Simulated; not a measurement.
Runs of the program on NiS (Millerite). Symmetry: R3m, No. 160, trigonal system. The conventional cell has a = 9.619 Å, b = 9.619 Å, c = 3.150 Å, α = 90.00°, β = 90.00°, γ = 120.00°. Ni (site symmetry m) has 5 S at 2.26 to 2.38 Å and 2 Ni at 2.53 Å as nearest neighbours. S (site symmetry m) has 5 Ni at 2.26 to 2.38 Å as nearest neighbours.

| spin | fixed moment (μB) | pressure (GPa) | moment (μB) | largest force (eV/Å) |
| --- | --- | --- | --- | --- |
| collinear, ferromagnetic start | 2.2 | -5.5 | 2.20 | 0.07 |
| collinear, ferromagnetic start | 4.5 | 0.3 | 4.50 | 0.23 |
| collinear, ferromagnetic start | 1.5 | -6.7 | 1.50 | (a) |
| collinear, ferromagnetic start | 0.8 | -7.6 | 0.80 | 0.15 |
| collinear, ferromagnetic start | 6.0 | 5.3 | 6.00 | (b) |
| collinear, program default start | 0.0 | -7.9 | 0.00 | 0.16 |
| collinear, ferromagnetic start | 3.8 | (c) | 3.80 | 0.15 |
| collinear, ferromagnetic start | 3.0 | -3.7 | 3.00 | 0.04 |

Alike in all rows: task single point; level PBEsol; potentials or basis built-in PAW; cell as given; k mesh 8 × 8 × 8; cutoff (eV) 420; smearing fermi-dirac 0.05 eV.

Estimate the missing entries.

(a) 0.13; (b) 0.42; (c) -1.6.

Caveats: the total moment is fixed, so each spin has its own Fermi level; the PAW data sets come from PBE, with cores solved anew for the run's functional, which leaves a small shift of forces and pressure; the thresholds are loose for stress.

Timing: 8 timed runs behind this (PBEsol single point; inputs of 6 atoms) took 25 to 46 s of wall time each (median 34 s), on 2 threads of Arm Neoverse V2. Launch command: `dft run input.yaml --threads 2 --pin off --max-ram 5632MiB --backend cpu --events-out ev --progress --plain --runs-dir out`. The hosts were shared, and the program was a development build.
